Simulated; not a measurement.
A plane-wave DFT run (scalar-relativistic PAW potentials unless the input names others): input and command.

```yaml
crystal:
  lattice:
    - [-4.1053305959, 0.0, -4.1053305959]
    - [0.0, -4.1053305959, -4.1053305959]
    - [-4.1053305959, -4.1053305959, 0.0]
  atoms:
    - { symbol: Sc, position: [0.5, 0.5, 0.5] }
    - { symbol: Sc, position: [1.0, 0.0, 1.0] }
    - { symbol: Al, position: [0.5146151445, -0.0146151445, -0.0146151445] }
    - { symbol: Al, position: [-0.0146151445, 0.5146151445, 0.5146151445] }
    - { symbol: Al, position: [0.4926924277, 0.0073075723, 0.4926924277] }
    - { symbol: Al, position: [0.0073075723, 0.4926924277, 0.0073075723] }
    - { symbol: Al, position: [0.0073075723, 0.0073075723, 0.4926924277] }
    - { symbol: Al, position: [0.4926924277, 0.4926924277, 0.0073075723] }
basis:
  ecutwfc: 420
kpoints:
  mp_grid: { grid: [10, 10, 10] }
hamiltonian:
  xc: pbe96
scf:
  occupations: { method: gaussian, width: 0.15 }
  max_iter: 80
output:
  forces: true
  eigenvalues: true
  stress: true
```

```bash
dft run input.yaml --threads 2 --pin off --max-ram 5120MiB --backend cpu --events-out ev --progress --plain --runs-dir out
```

Q: Will this input run?

A: The program refuses it, because of an unknown functional (hamiltonian.xc: "pbe" → "pbe96"). With the sound run's settings it is accepted.

Abridged log:
```
Error: YAML parse error: error: line 20 column 7: hamiltonian.xc: unknown variant `pbe96`, expected one of `lda`, `lda-pw`, `pw92`, `pbe`, `pbesol`, `rpbe`, `revpbe`, `blyp`, `pbe0`, `revpbe0`, `b3lyp`, `b3lyp5`, `hse06`, `wpbeh`, `hiss`, `lc_wpbe`, `cam_b3lyp`, `hf`, `r2scan`, `r2scanh`, `r2scan0`, `r2scan50`
  --> <input>:20:7
   |
18 |   mp_grid: { grid: [10, 10, 10] }
19 | hamiltonian:
20 |   xc: pbe96
   |       ^ hamiltonian.xc: unknown variant `pbe96`, expected one of `lda`, `lda-pw`, `pw92`, `pbe`, `pbesol`, `rpbe`, `revpbe`, `blyp`, `pbe0`, `revpbe0`, `b3lyp`, `b3lyp5`, `hse06`, `wpbeh`, `hiss`, `lc_wpbe`, `cam_b3lyp`, `hf`, `r2scan`, `r2scanh`, `r2scan0`, `r2scan50`
21 | scf:
22 |   occupations: { method: gaussian, width: 0.15 }
   |
```